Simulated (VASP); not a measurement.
# GdCu (Pm-3m) in VASP: equation of state, part 2 of 2

VASP 6.6.1. The steps go on from the part before.

## 3. Equation of state, PBE, collinear spin, ferromagnetic start, 20.62 Å³/atom (volume scaled by 0.96)

Input file INCAR:

```
PREC = Accurate ; ENCUT = 520
EDIFF = 1E-7 ; ISMEAR = -1
SIGMA = 0.05 ; LREAL = F
LASPH = T ; NELM = 120
ALGO = Normal ; ISIF = 2
LWAVE = F ; LCHARG = F
ISPIN = 2 ; MAGMOM = 7 0.6
LORBIT = 11 ; LMAXMIX = 6
GGA = PE ; NBANDS = 26
```

Input file KPOINTS:

```
regular mesh
0
Gamma
  8 8 8
```

Input file POSCAR:

```
GdCu
1.0
    3.4546698737      0.0000000000      0.0000000000
    0.0000000000      3.4546698737      0.0000000000
    0.0000000000      0.0000000000      3.4546698737
Gd Cu
1 1
Direct
    0.5000000000      0.5000000000      0.5000000000
    0.0000000000      0.0000000000      0.0000000000
```

Potentials or basis: VASP PAW PBE potentials, release 64 (Gd, Cu).

Command:

```
$ cat potpaw_PBE.64/Gd/POTCAR potpaw_PBE.64/Cu/POTCAR > POTCAR
$ mpirun -np 1 vasp_std > vasp.out
```

Wall time 93 s (1 thread of Intel Xeon Platinum 8488C (Sapphire Rapids), shared host); peak memory 0.22 GiB.

The run converged. Its results:

- Free energy: -15.8483 eV
- Pressure: 3.5 GPa
- Band gap on the k mesh: none (metal or under the smearing width)
- Net moment: 7.15 μB per cell
- Site moments: Gd +6.82; Cu +0.01 μB
- Valence electrons inside the program's atomic spheres: Gd 15.23; Cu 9.96

Caveat: spin-orbit coupling is left out, which moves the levels of the heavy elements; without U or exact exchange the f levels are misplaced, which can close gaps and shift moments and volumes.

## 4. Equation of state, PBE, collinear spin, ferromagnetic start, 21.04 Å³/atom (volume scaled by 0.98)

Input file INCAR:

```
SYSTEM = GdCu
PREC = Accurate ; ENCUT = 520
EDIFF = 1E-7 ; ISMEAR = -1
SIGMA = 0.05 ; LREAL = .False.
LASPH = .True. ; NELM = 150
ALGO = Normal ; ISIF = 2
LWAVE = .False. ; LCHARG = .False.
ISPIN = 2 ; MAGMOM = 7 0.6
LORBIT = 11 ; LMAXMIX = 6
GGA = PE ; NBANDS = 26
```

Input file KPOINTS:

```
Automatic mesh
0
Gamma
  8 8 8
  0 0 0
```

Input file POSCAR:

```
GdCu
1.0
    3.4784959361      0.0000000000      0.0000000000
    0.0000000000      3.4784959361      0.0000000000
    0.0000000000      0.0000000000      3.4784959361
Gd Cu
1 1
Direct
    0.5000000000      0.5000000000      0.5000000000
    0.0000000000      0.0000000000      0.0000000000
```

Potentials or basis: VASP PAW PBE potentials, release 64 (Gd, Cu).

Command:

```
$ cat potpaw_PBE.64/Gd/POTCAR potpaw_PBE.64/Cu/POTCAR > POTCAR
$ mpirun -np 1 vasp_std > vasp.out
```

OUTCAR:

```text
SYSTEM = GdCu
   PREC = Accurate
   ENCUT = 520
   EDIFF = 1E-7
   ISMEAR = -1
   LREAL = .False.
   LASPH = .True.
   NELM = 150
   ISIF = 2
   ISPIN = 2
   LORBIT = 11
   GGA = PE

 Found     35 irreducible k-points:

 Following reciprocal coordinates:
            Coordinates               Weight
  0.000000  0.000000  0.000000      1.000000
  0.125000  0.000000  0.000000      6.000000
  0.250000  0.000000  0.000000      6.000000
  0.375000  0.000000  0.000000      6.000000
  0.500000  0.000000  0.000000      3.000000
  0.125000  0.125000  0.000000     12.000000
   k-points           NKPTS =     35   k-points in BZ     NKDIM =     35   number of bands    NBANDS=     26
   number of dos      NEDOS =    301   number of ions     NIONS =      2
   total plane-waves  NPLWV =  21952
   dimension x,y,z NGX =    28 NGY =   28 NGZ =   28
   dimension x,y,z NGXF=    56 NGYF=   56 NGZF=   56
   ions per type =               1   1
   NGX,Y,Z   is equivalent  to a cutoff of  13.38, 13.38, 13.38 a.u.
   NGXF,Y,Z  is equivalent  to a cutoff of  26.76, 26.76, 26.76 a.u.
[... 418 lines left out ...]
     26      17.0999      0.00000

 [... further k-points ...]

------------------------ aborting loop because EDIFF is reached ----------------------------------------

  FORCE on cell =-STRESS in cart. coord.  units (eV):
  Direction    XX          YY          ZZ          XY          YZ          ZX
  --------------------------------------------------------------------------------------
  -------------------------------------------------------------------------------------
  Total        0.5188869      0.5188869      0.5188869      0.0000000      0.0000000      0.0000000
  in kB       19.7518945     19.7518945     19.7518945      0.0000000      0.0000000      0.0000000
  external PRESSURE =      19.7518945 kB  Pullay stress =       0.0000000 kB

 VOLUME and BASIS-vectors are now :
 -----------------------------------------------------------------------------
  energy-cutoff  :      520.00
  volume of cell :       42.09
      direct lattice vectors                 reciprocal lattice vectors
     3.478495936  0.000000000  0.000000000     0.287480572  0.000000000  0.000000000
     0.000000000  3.478495936  0.000000000     0.000000000  0.287480572  0.000000000
     0.000000000  0.000000000  3.478495936     0.000000000  0.000000000  0.287480572

 POSITION                                       TOTAL-FORCE (eV/Angst)
 -----------------------------------------------------------------------------------
      1.73925      1.73925      1.73925         0.000000      0.000000      0.000000
      0.00000      0.00000      0.00000         0.000000      0.000000      0.000000
 -----------------------------------------------------------------------------------
    total drift:                               -0.000000      0.000000      0.000000

  FREE ENERGIE OF THE ION-ELECTRON SYSTEM (eV)
  ---------------------------------------------------
  free  energy   TOTEN  =       -15.8636024664 eV

  energy  without entropy=      -15.8516418393  energy(sigma->0) =      -15.85762215

 total charge

# of ion       s       p       d       f       tot
--------------------------------------------------
    1        2.065   5.593   0.547   7.012  15.217
    2        0.544   0.281   9.120   0.000   9.945
--------------------------------------------------
tot          2.609   5.874   9.668   7.012  25.162

 magnetization (x)

# of ion       s       p       d       f       tot
--------------------------------------------------
    1        0.004  -0.074   0.106   6.787   6.823
    2       -0.013   0.009   0.010   0.000   0.006
--------------------------------------------------
tot         -0.009  -0.065   0.116   6.787   6.829
```

OSZICAR:

```text
N       E                     dE             d eps       ncg     rms          rms(c)
DAV:   1     0.172015385350E+03    0.17202E+03   -0.10441E+04  4976   0.559E+03
DAV:   2     0.177491649482E+02   -0.15427E+03   -0.13477E+03  4468   0.415E+02
DAV:   3    -0.106562705824E+02   -0.28405E+02   -0.26699E+02  5150   0.140E+02
DAV:   4    -0.147687855263E+02   -0.41125E+01   -0.40670E+01  7022   0.433E+01
[... 16 lines left out ...]
DAV:  21    -0.158636067502E+02    0.62921E-05   -0.36552E-06  4500   0.793E-02    0.751E-02
DAV:  22    -0.158636026617E+02    0.40885E-05   -0.77558E-06  6282   0.108E-01    0.479E-02
DAV:  23    -0.158636022682E+02    0.39354E-06   -0.50839E-06  5628   0.900E-02    0.173E-02
DAV:  24    -0.158636024524E+02   -0.18429E-06   -0.15190E-06  5782   0.111E-02    0.137E-02
DAV:  25    -0.158636024664E+02   -0.13952E-07   -0.12639E-07  3212   0.124E-02
   1 F= -.15863602E+02 E0= -.15857622E+02  d E =-.119606E-01  mag=     7.1509
```

Wall time 1.9 min (1 thread of Intel Xeon Platinum 8488C (Sapphire Rapids), shared host); peak memory 0.22 GiB.

Results:

| Property | Result |
| --- | --- |
| Free energy | -15.8636 eV |
| Pressure | 2.0 GPa |
| Band gap on the k mesh | none (metal or under the smearing width) |
| Net moment | 7.15 μB per cell |
| Site moments | Gd +6.82; Cu +0.01 μB |
| Valence electrons inside the program's atomic spheres | Gd 15.22; Cu 9.95 |

Caveat: spin-orbit coupling is left out, which moves the levels of the heavy elements; without U or exact exchange the f levels are misplaced, which can close gaps and shift moments and volumes.

## 5. Equation of state, PBE, collinear spin, ferromagnetic start, 21.90 Å³/atom (volume scaled by 1.02)

Input file INCAR:

```
PREC = Accurate ; ENCUT = 520
EDIFF = 1E-7 ; ISMEAR = -1
SIGMA = 0.05 ; LREAL = F
LASPH = T ; NELM = 100
ALGO = Normal ; ISIF = 2
LWAVE = F ; LCHARG = F
ISPIN = 2 ; MAGMOM = 7 0.6
LORBIT = 11 ; LMAXMIX = 6
GGA = PE ; NBANDS = 26
```

Input file KPOINTS:

```
Automatic mesh
0
Gamma
  8 8 8
```

Input file POSCAR:

```
GdCu
1.0
    3.5251927289      0.0000000000      0.0000000000
    0.0000000000      3.5251927289      0.0000000000
    0.0000000000      0.0000000000      3.5251927289
Gd Cu
1 1
Direct
    0.5000000000      0.5000000000      0.5000000000
    0.0000000000      0.0000000000      0.0000000000
```

Command:

```
$ cat potpaw_PBE.64/Gd/POTCAR potpaw_PBE.64/Cu/POTCAR > POTCAR
$ mpirun -np 1 vasp_std > vasp.out
```

It took 1.9 min on 1 thread of Intel Xeon Platinum 8488C (Sapphire Rapids), shared host; peak memory 0.23 GiB.

Results (log left out):

| Property | Result |
| --- | --- |
| Free energy | -15.8713 eV |
| Pressure | -0.7 GPa |
| Band gap on the k mesh | none (metal or under the smearing width) |
| Net moment | 7.15 μB per cell |
| Site moments | Gd +6.82; Cu +0.01 μB |
| Valence electrons inside the program's atomic spheres | Gd 15.19; Cu 9.92 |

Caveat: spin-orbit coupling is left out, which moves the levels of the heavy elements; without U or exact exchange the f levels are misplaced, which can close gaps and shift moments and volumes.

## 6. Equation of state, PBE, collinear spin, ferromagnetic start, 22.33 Å³/atom (volume scaled by 1.04)

Input file INCAR:

```
SYSTEM = GdCu
ALGO = Normal ; EDIFF = 1E-7
ENCUT = 520 ; GGA = PE
ISIF = 2 ; ISMEAR = -1
ISPIN = 2 ; LASPH = .True.
LCHARG = .False. ; LMAXMIX = 6
LORBIT = 11 ; LREAL = .False.
LWAVE = .False. ; MAGMOM = 7 0.6
NBANDS = 26 ; NELM = 150
PREC = Accurate ; SIGMA = 0.05
```

Input file KPOINTS:

```
k-points
0
Gamma
  8 8 8
  0 0 0
```

Input file POSCAR:

```
GdCu
1.0
    3.5480842322      0.0000000000      0.0000000000
    0.0000000000      3.5480842322      0.0000000000
    0.0000000000      0.0000000000      3.5480842322
Gd Cu
1 1
Direct
    0.5000000000      0.5000000000      0.5000000000
    0.0000000000      0.0000000000      0.0000000000
```

Potentials or basis: VASP PAW PBE potentials, release 64 (Gd, Cu).

Command:

```
$ cat potpaw_PBE.64/Gd/POTCAR potpaw_PBE.64/Cu/POTCAR > POTCAR
$ mpirun -np 1 vasp_std > vasp.out
```

It took 1.9 min on 1 thread of Intel Xeon Platinum 8488C (Sapphire Rapids), shared host; peak memory 0.23 GiB.

Results (log left out):

```yaml
Free_energy: -15.8652 eV
Pressure: -1.8 GPa
Band_gap_on_the_k_mesh: none (metal or under the smearing width)
Net_moment: 7.15 μB per cell
Site_moments: Gd +6.82; Cu +0.00 μB
Valence_electrons_inside_the_program's_atomic_spheres: Gd 15.18; Cu 9.91
```

Caveat: spin-orbit coupling is left out, which moves the levels of the heavy elements; without U or exact exchange the f levels are misplaced, which can close gaps and shift moments and volumes.

## 7. Equation of state, PBE, collinear spin, ferromagnetic start, 22.76 Å³/atom (volume scaled by 1.06)

Input file INCAR:

```
ALGO = Normal ; EDIFF = 1E-7
ENCUT = 520 ; GGA = PE
ISIF = 2 ; ISMEAR = -1
ISPIN = 2 ; LASPH = True
LCHARG = False ; LMAXMIX = 6
LORBIT = 11 ; LREAL = False
LWAVE = False ; MAGMOM = 7 0.6
NBANDS = 26 ; NELM = 150
PREC = Accurate ; SIGMA = 0.05
```

Input file KPOINTS:

```
k-points
0
Gamma
  8 8 8
```

Input file POSCAR:

```
GdCu
1.0
    3.5706841041      0.0000000000      0.0000000000
    0.0000000000      3.5706841041      0.0000000000
    0.0000000000      0.0000000000      3.5706841041
Gd Cu
1 1
Direct
    0.5000000000      0.5000000000      0.5000000000
    0.0000000000      0.0000000000      0.0000000000
```

Command:

```
$ cat potpaw_PBE.64/Gd/POTCAR potpaw_PBE.64/Cu/POTCAR > POTCAR
$ mpirun -np 1 vasp_std > vasp.out
```

It took 2.1 min on 1 thread of Intel Xeon Platinum 8488C (Sapphire Rapids), shared host; peak memory 0.23 GiB.

Results (log left out):

| Item | Value |
| --- | --- |
| Free energy | -15.8533 eV |
| Pressure | -2.8 GPa |
| Band gap on the k mesh | none (metal or under the smearing width) |
| Net moment | 7.15 μB per cell |
| Site moments | Gd +6.82; Cu +0.00 μB |
| Valence electrons inside the program's atomic spheres | Gd 15.18; Cu 9.90 |

Caveat: spin-orbit coupling is left out, which moves the levels of the heavy elements; without U or exact exchange the f levels are misplaced, which can close gaps and shift moments and volumes.

## 8. Equation of state, PBE, collinear spin, ferromagnetic start

No new run: the results of the series are fitted here.

Results:

```yaml
Equilibrium_volume: 21.71 Å³/atom
Bulk_modulus: 63 GPa
Pressure_derivative_of_the_bulk_modulus: 4.2
```

Energy against volume, from the lowest point:
```
volume (Å³/atom)  energy (meV/atom)
          20.186              23.57
          20.615              11.54
          21.045               3.87
          21.474               0.16
          21.904               0.00
          22.333               3.05
          22.763               9.00
```

Caveat: spin-orbit coupling is left out, which moves the levels of the heavy elements; without U or exact exchange the f levels are misplaced, which can close gaps and shift moments and volumes.
